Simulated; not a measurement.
A (100) slab of Ti$_{3}$AlC (Pm-3m (No. 221)), 6 planes, outer planes TiAl (top) and Ti2C (bottom), with 15 atoms (Ti9Al3C3) in a surface cell of A = 17.463 Å², as cut from the bulk:

```
CELL_PARAMETERS angstrom
4.17888 0.00000 0.00000
0.00000 4.17888 0.00000
0.00000 0.00000 25.44720
ATOMIC_POSITIONS crystal
Ti 0.50000 0.00000 0.29473
Ti 0.00000 0.50000 0.29473
C 0.50000 0.50000 0.29473
Ti 0.50000 0.50000 0.37684
Al 0.00000 0.00000 0.37684
Ti 0.50000 0.00000 0.45895
Ti 0.00000 0.50000 0.45895
C 0.50000 0.50000 0.45895
Ti 0.50000 0.50000 0.54105
Al 0.00000 0.00000 0.54105
Ti 0.50000 0.00000 0.62316
Ti 0.00000 0.50000 0.62316
C 0.50000 0.50000 0.62316
Ti 0.50000 0.50000 0.70527
Al 0.00000 0.00000 0.70527
```

Theory: DFT PBE, scalar-relativistic, plane waves, PAW. Plane waves to 420 eV, a k mesh through Γ of 8×8×1 on the computed 15-atom cell and Gaussian smearing (0.10 eV); no spin polarisation. A dipole correction removes the field between periodic images along c.

Against the same 15 atoms in the bulk, the slab as cut lies 4.559 eV higher and the relaxed slab 4.231 eV higher.

(1) Work out the surface energy before and after relaxation.

(2) What is the ideal work of this cut, per area?

Answers

(1) The slab has two faces, so γ = (E_slab − N·E_bulk)/(2A), the mean of both. As cut: 4.559/(2 × 17.463) = 0.1305 eV/Å², and 1 eV/Å² = 16.02 J/m², so γ = 2.09 J/m². Relaxed: 4.231/(2 × 17.463) = 0.1211 eV/Å² = 1.94 J/m². Relaxation recovers 7 % of the cost of cutting.

(2) Griffith's ideal work is 2γ: 4.18 J/m² if the new faces stay rigid, 3.88 J/m² if they relax. One thickness was run, 6 planes, so γ can still shift with it.

Wall time of the runs, where recorded: PBE single point (2 runs, 5 to 15 atoms), 3.6 to 9.3 s each on 1 to 2 threads; PBE cell relaxation (5 atoms), 11 s on 2 threads; PBE relaxation (15 atoms), 48 s on 2 threads. They ran on various AMD EPYC and Intel Xeon processors. Launch command of the longest: `dft run input.yaml --threads 2 --pin off --max-ram 5120MiB --backend cpu --events-out ev --progress --plain --runs-dir out`. This isn't a like-for-like benchmark. The hosts were shared with other jobs. The program was a development build.
